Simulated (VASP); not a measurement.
Crystal: HgF2.

```
Hg F
1.0
     0.00000    2.77000    2.77000
     2.77000    0.00000    2.77000
     2.77000    2.77000    0.00000
Hg F
1 2
Cartesian
  0.0000 0.0000 0.0000
  4.1550 4.1550 4.1550
  1.3850 1.3850 1.3850
```

```yaml
Program: VASP 6.6.1
Task: single point
Functional: PBE
Potentials_or_basis: VASP PAW PBE potentials, release 64 (Hg, F)
Cutoff: 520 eV
k_mesh: 8 × 8 × 8
Occupations: fermi-dirac, width 0.05 eV
Spin: no spin polarisation
```

On this cell: pressure 6.0 GPa; largest force zero by symmetry; band gap on the k mesh 0.91 eV, direct.

The same run follows on a disturbed copy (atoms moved at random, drawn with an rms of 0.05 Å):

```
CELL_PARAMETERS angstrom
0.00000 2.77000 2.77000
2.77000 0.00000 2.77000
2.77000 2.77000 0.00000
ATOMIC_POSITIONS crystal
Hg 0.98158 0.00135 0.00099
F 0.75541 0.74849 0.74728
F 0.25598 0.25760 0.24330
```

**Question.** What does the disturbed cell give?

**Answer.** The energy moves by +6.9 meV/atom; pressure 6.4 GPa; largest force 0.449 eV/Å; band gap on the k mesh 0.88 eV, direct.

Forces in eV/Å, atoms in the order of the input:
```
Hg  -0.068  0.260  0.360
F    0.023 -0.141 -0.113
F    0.045 -0.119 -0.247
```

Stress tensor (GPa, compression positive):
```
 6.55 -0.19 -0.03
-0.19  6.42  0.23
-0.03  0.23  6.32
```

Caveats: spin-orbit coupling is left out, which moves the levels of the heavy elements.

Of two timed runs behind this (PBE single point; inputs of 3 atoms), the shorter took 32 s of wall time and the longer 3.5 min, on one MPI rank of Intel Xeon Platinum 8488C (Sapphire Rapids). Launch command: `mpirun -np 1 vasp_std > vasp.out`. The hosts were shared with other jobs.
